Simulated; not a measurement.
# Au2S (Pn-3m): zero-pressure volume and bulk modulus with BLYP

The task here is to estimate one member of a computed series from the others.

Program: an electronic-structure code. Level of theory: DFT BLYP, scalar-relativistic, plane waves, PAW. These are calculated values, not measurements.

1 further run of the same task is left out (it didn't finish). Runs told in other sessions of the task aren't counted.

### The system as given

The structure is cubic, space group Pn-3m (No. 224). Conventional cell: a = 5.021 Å, b = 5.021 Å, c = 5.021 Å, α = 90.00°, β = 90.00°, γ = 90.00°. S (site symmetry -43m) has 4 Au at 2.17 Å in its first shell of neighbours. Around Au (site symmetry -3m) lie 2 S at 2.17 Å.

Coordinates:

```xyz
6
Lattice="5.0206 0.0000 0.0000 0.0000 5.0206 0.0000 0.0000 0.0000 5.0206" Properties=species:S:1:pos:R:3 pbc="T T T"
S     0.0000    0.0000    0.0000
S     2.5103    2.5103    2.5103
Au    1.2551    1.2551    1.2551
Au    1.2551    3.7654    3.7654
Au    3.7654    3.7654    1.2551
Au    3.7654    1.2551    3.7654
```

At PBE, an earlier run found 19.37 GPa for this cell of 21.092 Å³/atom (6×6×6 mesh), gap on the mesh 1.38 eV. The cell is compressed at this level.

The first run:

input.yaml reads:

```yaml
crystal:
  lattice:
    - [5.0205699262, 0.0, 0.0]
    - [0.0, 5.0205699262, 0.0]
    - [0.0, 0.0, 5.0205699262]
  atoms:
    - { symbol: S, position: [0.0, 0.0, 0.0] }
    - { symbol: S, position: [0.5, 0.5, 0.5] }
    - { symbol: Au, position: [0.25, 0.25, 0.25] }
    - { symbol: Au, position: [0.25, 0.75, 0.75] }
    - { symbol: Au, position: [0.75, 0.75, 0.25] }
    - { symbol: Au, position: [0.75, 0.25, 0.75] }
basis:
  ecutwfc: 420
  ecutrho_ratio: 4
kpoints:
  mp_grid: { grid: [6, 6, 6] }
hamiltonian:
  xc: blyp
scf:
  occupations: { method: gaussian, width: 0.05 }
output:
  forces: true
  stress: true
  eigenvalues: true
```

The run is started by

```
$ dft run input.yaml --threads 4 --pin off --max-ram 8192MiB --backend cpu --events-out ev --progress --plain --runs-dir out
```

Steps of the session up to this table: At the given cell; Stepping to 23.622 Å³/atom; Stepping to 26.457 Å³/atom; Stepping to 26.873 Å³/atom; Volume × 0.98 of the new zero; Volume × 1.02 of the new zero; Volume × 0.96 of the new zero; Volume × 1.04 of the new zero.

One table of the session follows, with a row left open; its other results are not shown here.

It belongs to the step «Energy and pressure against volume». 

```
volume (Å³/atom)  energy (meV/atom)  pressure (GPa)
          25.798               8.38            2.58
          26.335               2.05            1.22
          26.873               0.00            0.03
          27.410                  ?               ?
          27.948               6.74           -1.95
```

**Question.** Estimate the row for volume (Å³/atom) = 27.410.

Worked estimate for «energy (meV/atom)». A straight line through the neighbours (26.873, 0.00) and (27.948, 6.74) gives 0.00 + (6.74 − 0.00) × (27.410 − 26.873) / (27.948 − 26.873) = 3.37; a parabola fitted to 3 rows on both sides gives 1.56.

The run gave: energy (meV/atom): 1.71; pressure (GPa): -1.03. In «energy (meV/atom)» the line misses by +1.66 and the parabola by -0.15.

Wall times with 6 atoms in the input, where recorded: PBE single point, 2.1 s; BLYP single point (8 runs), 2.3 to 2.9 s each. They ran on 4 threads of Arm Neoverse V1. This isn't a like-for-like benchmark. The hosts were shared with other jobs. The program was a development build.
